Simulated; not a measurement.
BiSe:

```
CELL_PARAMETERS angstrom
0.00000 2.99500 2.99500
2.99500 0.00000 2.99500
2.99500 2.99500 0.00000
ATOMIC_POSITIONS crystal
Bi 0.00000 0.00000 0.00000
Se 0.50000 0.50000 0.50000
```

Measurements of this composition are mostly on another form, of space group No. 164.

Base run:

| Property | Result |
| --- | --- |
| Program | unnamed code |
| Functional | PBEsol |
| Potentials or basis | built-in PAW |
| Cutoff | 420 eV (not typed: the program's choice for these potentials) |
| k mesh | 8 × 8 × 8 |
| Occupations | fermi-dirac, width 0.05 eV |
| Spin | no spin polarisation |

Its results: band gap on the k mesh none (metal or under the smearing width); pressure 2.6 GPa.

Q: The run is repeated on the same cell with these changes: functional from PBEsol to PBE. What comes out?

A: Band gap on the k mesh none (metal or under the smearing width); pressure 5.8 GPa.

PBE binds less tightly than PBEsol, so the same cell stands under more pressure.

Caveats: spin-orbit coupling is left out, which moves the levels of the heavy elements; the PAW data sets come from PBE, with cores solved anew for the run's functional, which leaves a small shift of forces and pressure (some runs).

Wall-clock times with 2 atoms in the input: PBEsol band structure, 2.4 s; PBE band structure, 2.5 s. They ran on 2 threads of Arm Neoverse V2. The times give a sense of scale, and aren't a controlled comparison. The hosts were shared with other jobs. The program was a development build.
